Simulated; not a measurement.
# Defects and dopants in CdTe

Calculated with a plane-wave PAW code (scalar-relativistic, PAW set soft_2), not measured. The host crystal, relaxed (Kohn–Sham gap 0.65 eV):

```
Cd Te
1.0
     0.00000    3.24554    3.24554
     3.24554    0.00000    3.24554
     3.24554    3.24554    0.00000
Cd Te
1 1
Direct
  0.00000 0.00000 0.00000
  0.25000 0.25000 0.25000
```

Atoms are relaxed in small periodic supercells at the host's cell. Formation energies are those of the neutral defect, with atoms from and to the elements' standard states and no corrections; they are left out where an element with a U changes, an open 4f shell is known to end too high at times, atoms moved far or the cell holds a carrier in a band. Distances are those to the atoms of the nearest element, out to 1.25 times the shortest (mean and range); atoms of other elements can lie among them. They are left out where the atom moved off its site or the cell is too small to hold the shell. Moments under 0.05 μB aren't shown.

```csv
defect,method,host atoms,formation energy (eV),moment on the added atom (μB),"nearest element, host → defect (Å)",notes
Be on a Cd site,PBEsol,32,0.42,–,4 Te: 2.81 → 2.50,–
O on a Te site,PBEsol,32,-0.15,–,4 Cd: 2.81 → 2.29,–
Na on a Cd site,PBEsol,32,–,–,4 Te: 2.81 → 2.96,a
Mg on a Cd site,PBEsol,32,-0.86,–,4 Te: 2.81 → 2.79,–
S on a Te site,PBEsol,32,-0.26,–,4 Cd: 2.81 → 2.58,–
K on a Cd site,PBEsol,32,–,–,4 Te: 2.81 → 3.19,a
Ca on a Cd site,PBEsol,32,-1.68,–,4 Te: 2.81 → 2.99,–
Cu on a Cd site,PBEsol,32,–,0.17,4 Te: 2.81 → 2.59,a
Zn on a Cd site,PBEsol,32,0.04,–,4 Te: 2.81 → 2.67,–
```

Notes: a, the neutral cell holds a carrier in a band of the host.

Among the PBEsol rows the formation energy rises in the order Ca on a Cd site (-1.68), Mg on a Cd site (-0.86), S on a Te site (-0.26), O on a Te site (-0.15), Zn on a Cd site (0.04), Be on a Cd site (0.42).

Caveats: atoms kept the symmetry of the start, so a distorted state could lie lower; small cells.

Run times: 29 of the runs behind this took 1.4 s to 5.6 min of wall time each (median 23 s), on 8 threads of Arm Neoverse V1 or Arm Neoverse V2. For example: PBEsol cell relaxation (5 runs, 2 atoms), 2.9 to 4.3 s each; PBEsol phonon run (2 runs), 13 s each; PBEsol single point (5 runs, 32 atoms), 14 to 27 s each; PBEsol relaxation (12 runs, 32 atoms), 66 s to 5.6 min each. The times give a sense of scale, and aren't a controlled comparison. The machines were shared, so the times are rough. The program was a development build.
